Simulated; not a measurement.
AlAs: relaxation of cell and atoms with BLYP+D3(BJ)

AlAs:

```
As Al
1.0
     0.00000    2.83040    2.83040
     2.83040    0.00000    2.83040
     2.83040    2.83040    0.00000
As Al
1 1
Direct
  0.75000 0.75000 0.75000
  0.00000 0.00000 0.00000
```

```
Program             : unnamed code
Task                : relaxation of cell and atoms
Functional          : BLYP
Dispersion          : D3(BJ)
Potentials or basis : built-in PAW
Cutoff              : 420 eV (not typed: the program's choice for these potentials)
k mesh              : 8 × 8 × 8
Occupations         : fermi-dirac, width 0.05 eV
Spin                : no spin polarisation
```

* Relaxed volume: 22.42 Å³/atom
* Relaxed cell: a = 3.988 Å, b = 3.988 Å, c = 3.988 Å, α = 60.00°, β = 60.00°, γ = 60.00°
* Space group after relaxing (to 0.05 Å): F-43m (No. 216)
* Energy gained by relaxing: 0.7 meV/atom
* Ionic steps: 4
* Pressure after relaxing: 0.0 GPa
* Band gap on the k mesh: 1.69 eV, indirect (least direct gap 2.17 eV)

Step by step:
```
step  energy change (eV)  largest force (eV/Å)  volume (Å³)
   1              0.0000                0.0000        45.35
   2             -0.0014                0.0000        44.91
   3             -0.0014                0.0000        44.84
   4             -0.0013                0.0000        44.84
```

Final structure:
```xyz
2
Lattice="0.0000 2.8198 2.8198 2.8198 0.0000 2.8198 2.8198 2.8198 0.0000" Properties=species:S:1:pos:R:3 pbc="T T T"
As    4.2298    4.2298    4.2298
Al    0.0000    0.0000    0.0000
```

Levels at points of the mesh, in eV from the valence-band top:
```csv
k point,band 5,band 6,band 7,band 8,band 9,band 10,band 11,band 12,band 13
"(0.00, 0.00, 0.00)",-34.30,-11.91,0.00,0.00,0.00,2.17,4.42,4.42,4.42
"(0.00, 0.00, -0.50)",-34.30,-10.51,-5.52,-0.81,-0.81,2.26,4.85,4.85,8.10
"(0.00, -0.50, -0.50)",-34.30,-9.97,-5.41,-2.14,-2.14,1.69,2.45,10.46,10.46
```

It took 12 s on 2 threads of Intel(R) Xeon(R) Processor @ 2.50GHz (Skylake/Cascade Lake), on a shared host, peak memory 0.36 GiB.

Caveat: the plane-wave basis is chosen anew once the cell has moved, so the energies of steps on either side of that aren't comparable; the PAW data sets come from PBE, with cores solved anew for the run's functional, which leaves a small shift of forces and pressure. A k mesh can miss the band edges.
